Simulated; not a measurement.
**Ga2S3O12: ⁶⁹Ga nuclear quadrupole resonance**

Cell: a Materials Project structure (computed, not necessarily an observed phase), atoms as given.

```cif
data_Ga2S3O12
_symmetry_space_group_name_H-M 'R-3:H'
_symmetry_Int_Tables_number 148
_cell_length_a 8.0806
_cell_length_b 8.0806
_cell_length_c 21.9442
_cell_angle_alpha 90.000
_cell_angle_beta 90.000
_cell_angle_gamma 120.000
loop_
_atom_site_label
_atom_site_type_symbol
_atom_site_symmetry_multiplicity
_atom_site_Wyckoff_symbol
_atom_site_fract_x
_atom_site_fract_y
_atom_site_fract_z
Ga1 Ga 6 c 0.0000 0.0000 0.1438
Ga3 Ga 6 c 0.0000 0.0000 0.3494
S S 18 f 0.0418 0.3770 0.4160
O11 O 18 f 0.1372 0.4601 0.4739
O17 O 18 f 0.7726 0.8573 0.7015
O23 O 18 f 0.0852 0.2263 0.4003
O29 O 18 f 0.8354 0.2949 0.4228
```

One atom of each set is listed; the run and its k-mesh use a cell of 34 atoms with edges of 8.68, 8.68, 8.68 Å.

Computed with an electronic-structure code: DFT, r2SCAN, plane waves and PAW, scalar-relativistic, 500 eV cutoff, Γ-centred 3×3×3 k-points, Fermi–Dirac smearing 0.02 eV.

⁶⁹Ga: I = 3/2, Q = 171.0 mb (year-2017 value). Static lattice, zero field.

Task: Predict the zero-field ⁶⁹Ga lines of each site.

Result: For I = 3/2 there is one line, ν = (|C_Q|/2)(1 + η²/3)^½.

| site | atoms | V_zz (10²¹ V/m²) | C_Q (MHz) | η | line frequencies (MHz) |
| --- | --- | --- | --- | --- | --- |
| Ga1 | 2 | -0.69 | -2.83 | 0.00 | 1.42 |
| Ga3 | 2 | 0.069 | 0.285 | 0.00 | 0.142 |

Task: And for ⁷¹Ga (I = 3/2, Q = 107.0 mb) on Ga1?

Result: C_Q scales with Q to -1.77 MHz, with lines at 0.887 MHz.

An axis of threefold or higher order runs through Ga1 and Ga3, so V_zz lies along it and η is zero.

The largest force is 0.4 eV/Å, so the atoms aren't at the calculated equilibrium and relaxing them would move these values.

The run took 57 s of wall time (57 s of CPU time) and 2 GiB at its peak, on 1 thread of Intel Xeon 6975P-C (Granite Rapids) (x86_64; 48 cores open to the job, memory cap 2.5 GiB, no GPU), a shared host with a load of 0.6 a core.
